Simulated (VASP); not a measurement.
# SnO₂: how does this run end? (electron localisation function)

SnO₂, P4_2/mnm (no. 136), 6 atoms in the cell. PBE, electron localisation function; PAW potentials Sn_d, O (PBE set).

INCAR:
```
SYSTEM = SnO2
PREC = Accurate
ENCUT = 500
EDIFF = 1E-6
ISMEAR = 0
SIGMA = 0.02
LASPH = .True.
LREAL = .False.
ALGO = Normal
NELM = 120
LWAVE = .False.
LCHARG = .False.
NBANDS = 35
GGA = PE
LELF = .True.
NPAR = 1
KPAR = 2
```

KPOINTS:
```
Automatic mesh
0
Gamma
  4 4 6
  0 0 0
```

POSCAR:
```
SnO2
1.0
    4.7380000000      0.0000000000      0.0000000000
    0.0000000000      4.7380000000      0.0000000000
    0.0000000000      0.0000000000      3.1865000000
Sn O
2 4
Direct
    0.5000000000      0.5000000000      0.5000000000
    0.0000000000      0.0000000000      0.0000000000
    0.8071000000      0.1929000000      0.5000000000
    0.6929000000      0.6929000000      0.0000000000
    0.1929000000      0.8071000000      0.5000000000
    0.3071000000      0.3071000000      0.0000000000
```

Commands:
```
cat potpaw_PBE.64/Sn_d/POTCAR potpaw_PBE.64/O/POTCAR > POTCAR
mpirun -np 4 vasp_std > vasp.out
```

## Answer

VASP stops with «ELF: KPAR>1 not implemented, sorry».

Cause: ELF asked with k-point parallelism.

Changes that mend it:
```
- KPAR = 2
```

Time and hardware: 3 timed runs behind this (inputs of 6 atoms; 1 unconverged or failed) lasted 7.4 s to 3.1 min of wall time each, on 4 MPI ranks of Intel Xeon 6975P-C (Granite Rapids). Among them: PBE relaxation, 3.1 min. The hosts were shared, so the times are rough.
